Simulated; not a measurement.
# CuPt (R-3m) in the unnamed code: convergence with smearing width

Aim: find how far smearing width must go before the results for CuPt settle, at r2SCAN. This setting moves, with any that are tied to it; all else stays.

Everything below comes from runs of the unnamed code. Logs are shortened: lines on timing, memory, paths and dates and some standing lists are left out, and cuts for length are marked.

## 1. Starting point

Symmetry: R-3m, No. 166, trigonal system. Conventional cell: a = 2.725 Å, b = 2.725 Å, c = 12.733 Å, α = 90.00°, β = 90.00°, γ = 120.00°. Pt (site symmetry -3m) is surrounded by 6 Cu at 2.64 Å and 6 Pt at 2.72 Å. Around Cu (site symmetry -3m) lie 6 Pt at 2.64 Å and 6 Cu at 2.72 Å.

The cell comes from a database or a generator and needn't be the stable form of this composition.

## 2. With smearing width 0.3 eV

The input, input.yaml:

```yaml
crystal:
  lattice:
    - [1.3622969706, 0.7865225227, 4.24445499]
    - [-1.3622969706, 0.7865225227, 4.24445499]
    - [0.0, -1.5730450454, 4.24445499]
  atoms:
    - { symbol: Pt, position: [0.5, 0.5, 0.5] }
    - { symbol: Cu, position: [0.0, 0.0, 0.0] }
hamiltonian:
  xc: r2scan
  pseudopotentials: { kind: paw, source: jth }
kpoints:
  mp_grid: { grid: [10, 10, 10] }
scf:
  occupations: { method: gaussian, width: 0.3 }
output:
  forces: true
  stress: true
  eigenvalues: true
```

Potentials or basis: JTH PAW.

Command:

```console
> dft run input.yaml --threads 2 --pin off --max-ram 5632MiB --backend cpu --events-out ev --progress --plain --runs-dir out
```

Run time: 18 s. Hardware: 2 threads of Arm Neoverse V2, shared host; peak memory 0.81 GiB.

What came out:

```yaml
Free_energy: -16812.6285 eV
Pressure: 0.9 GPa
Band_gap_on_the_k_mesh: none (metal or under the smearing width)
```

## 3. With smearing width 0.2 eV

input.yaml, as its differences from that of step 2:

```diff
@@ -14,3 +14,3 @@
 scf:
-  occupations: { method: gaussian, width: 0.3 }
+  occupations: { method: gaussian, width: 0.2 }
 output:
```

Potentials or basis: JTH PAW.

Command:

```console
> dft run input.yaml --threads 2 --pin off --max-ram 5632MiB --backend cpu --events-out ev --progress --plain --runs-dir out
```

Run time: 16 s. Hardware: 2 threads of Arm Neoverse V2, shared host; peak memory 0.81 GiB.

What came out:

```yaml
Free_energy: -16812.6144 eV
Pressure: 0.8 GPa
Band_gap_on_the_k_mesh: none (metal or under the smearing width)
```

## 4. With smearing width 0.15 eV

input.yaml, as its differences from that of step 3:

```diff
@@ -14,3 +14,3 @@
 scf:
-  occupations: { method: gaussian, width: 0.2 }
+  occupations: { method: gaussian, width: 0.15 }
 output:
```

Command:

```console
> dft run input.yaml --threads 2 --pin off --max-ram 5632MiB --backend cpu --events-out ev --progress --plain --runs-dir out
```

Run time: 16 s. Hardware: 2 threads of Arm Neoverse V2, shared host; peak memory 0.81 GiB.

What came out:

* Free energy: -16812.6091 eV
* Pressure: 0.8 GPa
* Band gap on the k mesh: none (metal or under the smearing width)

## 5. With smearing width 0.1 eV

input.yaml, as its differences from that of step 4:

```diff
@@ -14,3 +14,3 @@
 scf:
-  occupations: { method: gaussian, width: 0.15 }
+  occupations: { method: gaussian, width: 0.1 }
 output:
```

Command:

```console
> dft run input.yaml --threads 2 --pin off --max-ram 5632MiB --backend cpu --events-out ev --progress --plain --runs-dir out
```

Run time: 16 s. Hardware: 2 threads of Arm Neoverse V2, shared host; peak memory 0.81 GiB.

What came out:

```
Free energy            : -16812.6052 eV
Pressure               : 0.8 GPa
Band gap on the k mesh : none (metal or under the smearing width)
```

## 6. With smearing width 0.05 eV

input.yaml, as its differences from that of step 5:

```diff
@@ -14,3 +14,3 @@
 scf:
-  occupations: { method: gaussian, width: 0.1 }
+  occupations: { method: gaussian, width: 0.05 }
 output:
```

Potentials or basis: JTH PAW.

Command:

```console
> dft run input.yaml --threads 2 --pin off --max-ram 5632MiB --backend cpu --events-out ev --progress --plain --runs-dir out
```

Wall time 16 s (2 threads of Arm Neoverse V2, shared host); peak memory 0.81 GiB.

It converged, with:

```yaml
Free_energy: -16812.6029 eV
Pressure: 0.8 GPa
Band_gap_on_the_k_mesh: none (metal or under the smearing width)
```

## 7. With smearing width 0.025 eV

input.yaml, as its differences from that of step 6:

```diff
@@ -14,3 +14,3 @@
 scf:
-  occupations: { method: gaussian, width: 0.05 }
+  occupations: { method: gaussian, width: 0.025 }
 output:
```

Command:

```console
> dft run input.yaml --threads 2 --pin off --max-ram 5632MiB --backend cpu --events-out ev --progress --plain --runs-dir out
```

Wall time 16 s (2 threads of Arm Neoverse V2, shared host); peak memory 0.81 GiB.

The run converged. Its results:

```yaml
Free_energy: -16812.6025 eV
Pressure: 0.8 GPa
Band_gap_on_the_k_mesh: none (metal or under the smearing width)
```

## 8. With smearing width 0.01 eV

input.yaml, as its differences from that of step 7:

```diff
@@ -14,3 +14,3 @@
 scf:
-  occupations: { method: gaussian, width: 0.025 }
+  occupations: { method: gaussian, width: 0.01 }
 output:
```

Command:

```console
> dft run input.yaml --threads 2 --pin off --max-ram 5632MiB --backend cpu --events-out ev --progress --plain --runs-dir out
```

Run time: 21 s. Hardware: 2 threads of Arm Neoverse V2, shared host; peak memory 0.81 GiB.

The run converged. Its results:

```yaml
Free_energy: -16812.6024 eV
Pressure: 0.8 GPa
Band_gap_on_the_k_mesh: none (metal or under the smearing width)
```

## 9. With smearing width 0.005 eV

input.yaml, as its differences from that of step 8:

```diff
@@ -14,3 +14,3 @@
 scf:
-  occupations: { method: gaussian, width: 0.01 }
+  occupations: { method: gaussian, width: 0.005 }
 output:
```

Potentials or basis: JTH PAW.

Command:

```console
> dft run input.yaml --threads 2 --pin off --max-ram 5632MiB --backend cpu --events-out ev --progress --plain --runs-dir out
```

Log:

```text
Warning: the checks of this Pt dataset prove no rule for summing its radial tables, as where they were carried onto another mesh than they were made on, and Gregory's rule is taken, under which a leading mesh point left out moves its sums only by what lay on the interval it spanned. That does not make them correct, and they differ from Quantum ESPRESSO's on this file; a re-export a fraction of a mesh step off can move them. hamiltonian.pseudopotentials.radial_quadrature: simpson_from_first_knot sums it by `pw.x`'s rule; on a PAW file no value gives `pw.x`'s numbers. What more to know: hamiltonian.pseudopotentials.radial_quadrature, in the input reference
Warning: the checks of this Cu dataset prove no rule for summing its radial tables, as where they were carried onto another mesh than they were made on, and Gregory's rule is taken, under which a leading mesh point left out moves its sums only by what lay on the interval it spanned. That does not make them correct, and they differ from Quantum ESPRESSO's on this file; a re-export a fraction of a mesh step off can move them. hamiltonian.pseudopotentials.radial_quadrature: simpson_from_first_knot sums it by `pw.x`'s rule; on a PAW file no value gives `pw.x`'s numbers. What more to know: hamiltonian.pseudopotentials.radial_quadrature, in the input reference
Warning: RAYON_NUM_THREADS=2 ignored (pool sized by the plan → 2); use --threads N
basis.fft_grid_basis auto: the FFT boxes are laid along the combinations [[1, 0, -1], [0, 1, -1], [0, 0, 1]] of the cell's own vectors, 2.725, 2.725 and 4.527 Å long. The dense box has 36×36×60 points. Along the cell's own vectors, as sized, it would have 60×60×60, 2.78 times as many. Of the 12 symmetry operations that the crystal satisfies within crystal.symmetry.tolerance (time reversal apart; of a slab, those that keep its plane) the dense box along the cell's own vectors carries 12, and the one as laid loses 8 of those. basis.fft_grid_basis: typed keeps the cell's own vectors: state it where this run's energies or levels are differenced outside the engine with another run's, or held beside a run that keeps those vectors.
Engine: dft, aarch64-unknown-linux-gnu
Pseudopotentials: kind: paw
Pseudopotential: Pt, paw, valence charge 10, recommended cutoff 750 eV (normal), Pt.paw
Pseudopotential: Cu, paw, valence charge 19, recommended cutoff 1350 eV (normal), Cu.paw
Functional definition: r2SCAN
  parameter k0 = 0.174
  parameter k1 = 0.065
  parameter a1 = 4.9479
  exchange = r2scan_x(k0 = k0, k1 = k1, a1 = a1)
  correlation = r2scan_c
Crystal: 2 atoms, lattice volume = 27.287 Å³
Basis set: ecut = 1350 eV, 3085 PW (Γ), FFT grids on a1−a3, a2−a3, a3, exchange–correlation on 144×144×240 points (64 copies of the dense FFT grid, shifted against one another)
Bands: 19, of which v1, the nominal top of the filled ones, is band 15 counted from 1 (14 counted from 0)
Symmetry: 12 space group operations
Space group: R-3m (ITA 166), of the structure as read, at distance tolerance 3.0e-5 Å
k-points: 116 of 1000
Non-local potential: Pt, projectors of the file, l = 0: 2, l = 1: 2, l = 2: 2
[... 34 lines left out ...]
  E_local      = -3377.357761  (includes V_loc(G=0)·N_el)
  E_nonlocal   = -962.492535
  E_hartree    = 1499.774794
  E_xc         = -140.891467
  E_vxc        = -195.867256  (∫ρ·V_xc dr)
  E_paw        = -10548.817416  (= ΣΔE_a)
  E_vpaw       = 794.394719  (= ΣTr[D̂ρ^β])
  E_aug_tail   = 0.000059  (compensation charges beyond the density's cutoff)
  E_vtau       = 13.549180  (kinetic-family band-sum trace: ∫τ·v_τ [+ j·A + Jᵃ·Aᵃ] dr)
  E_ewald      = -3804.738841
  E_core_change = 0.582947  (= ΣΔE_core)
  E_smearing   = -0.000015  (= −TS)
  E_closure    = 0.000000  (closes the sum)
  Σ components = -16812.602378   (vs F -16812.602378, Δ=0.00e0)
--- Forces (eV/Å), atoms counted from 1 ---
  atom   1  Pt     0.00000000     0.00000000    -0.00000000
  atom   2  Cu    -0.00000000     0.00000000    -0.00000000
  max |Σ_I F_I| component: 1.79e-29 eV/Å
--- Stress (GPa, compression-positive) ---
        0.359699      -0.000000       0.000000
       -0.000000       0.359699       0.000000
        0.000000      -0.000000       1.563688
  P = ⅓ Tr σ = 0.7610 GPa (7.610 kbar)
--- Band table (eV; the first three rows and the last of 116) ---
  k-point 0: bands = ["-97.9042", "-53.7665", "-53.7163", "-53.7163", "8.0661", "11.5994", "14.1478", "14.1478", "15.1304", "15.1304", "15.3677", "16.1947", "16.1947", "17.5670", "17.5670", "18.0476", "24.2148", "34.8932", "37.8039"]
  k-point 1: bands = ["-97.9039", "-53.7661", "-53.7200", "-53.7173", "8.4410", "11.8548", "13.9582", "14.4074", "14.9347", "15.1965", "15.4283", "16.0912", "16.2335", "16.3086", "17.4651", "19.6308", "24.3294", "34.8472", "35.9643"]
  k-point 2: bands = ["-97.9030", "-53.7651", "-53.7297", "-53.7198", "9.4703", "12.4391", "13.6585", "14.2595", "15.0341", "15.4186", "15.4233", "15.5645", "16.0048", "16.4057", "17.1998", "21.3248", "24.9113", "31.2389", "35.6270"]
  k-point 115: bands = ["-97.9042", "-53.7670", "-53.7163", "-53.7163", "9.3858", "11.5693", "14.0410", "14.3926", "14.3926", "15.2269", "15.5550", "15.5550", "16.0828", "16.0828", "16.7857", "16.7857", "31.2277", "34.5988", "35.4058"]
```

Run time: 18 s. Hardware: 2 threads of Arm Neoverse V2, shared host; peak memory 0.81 GiB.

Results:

* Free energy: -16812.6024 eV
* Pressure: 0.8 GPa
* Band gap on the k mesh: none (metal or under the smearing width)

## 10. Result

| smearing width | energy less the tightest run, at zero smearing (meV/atom) | pressure (GPa) | SCF cycles | CPU time (s) | peak memory (GiB) |
| --- | --- | --- | --- | --- | --- |
| 0.3 eV | -0.66 | 0.88 | 11 | 35 | 0.81 |
| 0.2 eV | -0.12 | 0.80 | 10 | 32 | 0.81 |
| 0.15 eV | 0.11 | 0.78 | 10 | 32 | 0.81 |
| 0.1 eV | 0.16 | 0.76 | 10 | 32 | 0.81 |
| 0.05 eV | 0.05 | 0.76 | 10 | 32 | 0.81 |
| 0.025 eV | 0.00 | 0.77 | 10 | 32 | 0.81 |
| 0.01 eV | 0.00 | 0.76 | 12 | 41 | 0.81 |
| 0.005 eV | 0.00 | 0.76 | 12 | 35 | 0.81 |

Against the tightest run, the energy stays within 1 meV/atom from 0.3 eV on; the pressure stays within 0.1 GPa from 0.2 eV on. Narrower smearing needs a denser k mesh, so at a fixed mesh the narrowest width isn't the most accurate. The tightest run that finished is the yardstick and may itself not be fully converged.
